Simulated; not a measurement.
Input and command of a calculation (plane waves; scalar-relativistic PAW potentials unless the input names others):

```yaml
crystal:
  lattice:
    - [4.1756408327, 0.0, 0.0]
    - [0.0, 5.1183211522, 0.0]
    - [0.0, 0.0, 4.6069017879]
  atoms:
    - { symbol: Al, position: [0.0, 0.0, 0.664228416] }
    - { symbol: Al, position: [0.5, 0.5, 0.335771584] }
    - { symbol: Cu, position: [0.0, 0.5, 0.6680840759] }
    - { symbol: Cu, position: [0.5, 0.0, 0.3319159241] }
    - { symbol: Cu, position: [0.0, 0.251018889, 0.1639074279] }
    - { symbol: Cu, position: [0.0, 0.748981111, 0.1639074279] }
    - { symbol: Cu, position: [0.5, 0.248981111, 0.8360925721] }
    - { symbol: Cu, position: [0.5, 0.751018889, 0.8360925721] }
basis:
  ecutwfc: 420
kpoints:
  mp_grid: { grid: [10, 8, 10] }
hamiltonian:
  xc: pbesol
scf:
  occupations: { method: gaussian, width: 0.15 }
  max_iter: 1
output:
  forces: true
  eigenvalues: true
  stress: true
```

```bash
dft run input.yaml --threads 2 --pin off --max-ram 5120MiB --backend cpu --events-out ev --progress --plain --runs-dir out
```

Abridged log:
```
Pseudopotentials: kind: paw
Pseudopotential: Al, paw, valence charge 3, recommended cutoff 420 eV (normal)
Pseudopotential: Cu, paw, valence charge 19, recommended cutoff 420 eV (normal)
Functional definition: PBEsol
Crystal: 8 atoms, lattice volume = 98.460 Å³
Basis set: ecut = 420 eV, 1911 PW (Γ), exchange–correlation on 60×72×64 points (8 copies of the dense FFT grid, shifted against one another)
Bands: 72, of which v1, the nominal top of the filled ones, is band 60 counted from 1 (59 counted from 0)
Symmetry: 8 space group operations
Space group: Pmmn (ITA 59), of the structure as read, at distance tolerance 4.6e-5 Å
k-points: 180 of 800
Initial density: superposition of atomic densities (neutral atoms: chi_scale 0, normalization atom), corrected by the library's trained network
Initial wavefunctions: pseudopotential atomic-orbital guess
Functional: x = pbesol(κ = 0.804, μ = 0.12345679), c = pbesol(β = 0.046)
SCF iter   1: F=—  HF=-40583.341931 eV  |F-HF|=—  |Δ(HF+E_count)|=         —  Δρ=1.58e-2  dr2=1.25e-1  ethr=1.77e-3  ⟨swp⟩=5.2  Hψ=122677  notcnv=0
```

Q: Find the fault.

A: The fault is too few SCF iterations (scf.max_iter: not typed → 1, the first being the value of the sound run). Setting it back cures it. The log, from which this was withheld above, says: «Error: did not converge after 1 iterations: dr2 = 1.25e-1 (threshold 1.00e-7), under the density mixer `msr1`, which `scf.mixing.algorithm: auto` chose by the deck's other keys (type `scf.mixing.algorithm: msr1` to keep it); raise `scf.max_iter`, which need not help a stalled SCF, or adjust the mixing (`scf.mixing`) or, under a smearing, its width (`scf.occupations.width` …» The run stopped without converging. A reference run from the same start on usual settings converged with pressure -4.06 GPa, largest force 0.064 eV/Å, no gap on the mesh.

Time: 12 s on 2 threads of Intel(R) Xeon(R) Platinum 8375C CPU @ 2.90GHz (Ice Lake), on a shared host, peak memory 1.1 GiB.